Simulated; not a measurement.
## Debugging a calculation of TiO

The input below was meant for crystalline TiO, with PBEsol, plane waves and PAW.

```yaml
crystal:
  lattice:
    - [2.8516080131, 0.0, 0.0]
    - [-1.4258040066, 2.469564981, 0.0]
    - [0.0, 0.0, 5.567503]
  atoms:
    - { symbol: Ti, position: [0.3333333333, 0.6666666667, 0.25] }
    - { symbol: Ti, position: [0.6666666667, 0.3333333333, 0.75] }
    - { symbol: O, position: [0.0, 0.0, 0.0] }
    - { symbol: O, position: [0.0, 0.0, 0.5] }
basis:
  ecutwfc: 420
kpoints:
  mp_grid: { grid: [18, 18, 8] }
hamiltonian:
  xc: pbesol
  hubbard: { sites: [{ species: Fe, l: d, u_eff: 4.0 }] }
scf:
  occupations: { method: gaussian, width: 0.1 }
output:
  forces: true
  stress: true
  eigenvalues: true
```

Command:

```bash
dft run input.yaml --threads 1 --pin off --max-ram 2560MiB --backend cpu --events-out ev --progress --plain --runs-dir out
```

From the log:

```text
Error: inconsistent input (hamiltonian.hubbard.sites[].species, crystal.atoms): hamiltonian.hubbard: Fe is not a species of this cell
```

Task: Why did this happen?

Result: The fault is a Hubbard U on a species that isn't in the cell. The entry names no atom of the cell. The cure is the entry removed.

The change to the input:

```diff
 hamiltonian:
-  hubbard: { sites: [{ species: Fe, l: d, u_eff: 4.0 }] }
```

Result of the mended run: a pressure of -10.00 GPa, no gap.

The mended run took 15 s on 1 thread of Intel(R) Xeon(R) Platinum 8259CL CPU @ 2.50GHz (Skylake/Cascade Lake), on a shared host, peak memory 0.46 GiB.

This form isn't the usual stable structure of the compound.